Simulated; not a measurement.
## Response of EuN to small distortions

```xyz
2
Lattice="0.0000 2.5070 2.5070 2.5070 0.0000 2.5070 2.5070 2.5070 0.0000" Properties=species:S:1:pos:R:3 pbc="T T T"
Eu    0.0000    0.0000    0.0000
N     2.5070    2.5070    2.5070
```

Atom numbers follow the list: Eu1, N2.

The cell is COD entry 9008631, as deposited and not checked against the literature; nothing was relaxed.

Where the f shell is localised, expect the real compound to differ from this run without U.

Other magnetic orders may lie lower; this is the state that the run reached.

No spin–orbit coupling, which matters for the heavy atoms here.

All numbers below come from DFT, PBE, all-electron PAW with datasets made for the crystal, scalar-relativistic.

Sampling and basis: a Γ-centred 11×11×11 k mesh, Fermi–Dirac smearing of 0.03 eV, cutoff 300 eV (chosen by the program for this cell), spin-polarised from start moments Eu1 7 μB.

The unchanged cell is at 2.21 GPa, so energy changes include a term −P ΔV where the volume moves.

In a metal, stresses and small energies carry noise from the k mesh.

x, y and z are the Cartesian axes of the cell as listed; fractional coordinates follow a strain, and an engineering shear is twice the off-diagonal strain component.

With x and y strained by -3 %, z held: energy change +43 meV/atom; stress change (xx, yy, zz, yz, xz, xy) 11.23, 11.23, 4.56, 0.00, 0.00, 0.00 GPa, compression positive; moment 6.00 → 6.00 μB.

Problem. With this change (z strained by -4 % at fixed volume), what becomes of the energy and stress and moment?

Solution. Energy change +20 meV/atom; stress change (xx, yy, zz, yz, xz, xy) -2.38, -2.38, 7.55, 0.00, 0.00, 0.00 GPa, compression positive; moment 6.00 → 6.00 μB.

With atom 2 (N) moved by (0.0462, 0.0462, 0.0462) Å: energy change +3 meV/atom; stress change (xx, yy, zz, yz, xz, xy) 0.10, 0.10, 0.10, -0.03, -0.03, -0.03 GPa, compression positive; change of the force on N2 (-0.078, -0.078, -0.078) eV/Å; moment 6.00 → 6.00 μB.

Problem. What force constant does this one finite step give for N2 along its displacement (all its periodic images move with it)?

Solution. k = −ΔF·u/|u|² = 1.70 eV/Å², so the force pulls the atom back.

Timing: 4 timed runs behind this (inputs of 2 atoms) took 38 s to 1.8 min of wall time each, on one thread of Arm Neoverse V1 or Arm Neoverse V2. Launch command: `dft run input.yaml --threads 1 --pin off --max-ram 3072MiB --backend cpu --events-out ev --progress --plain --runs-dir out`. The hosts were shared, and the program was a development build.
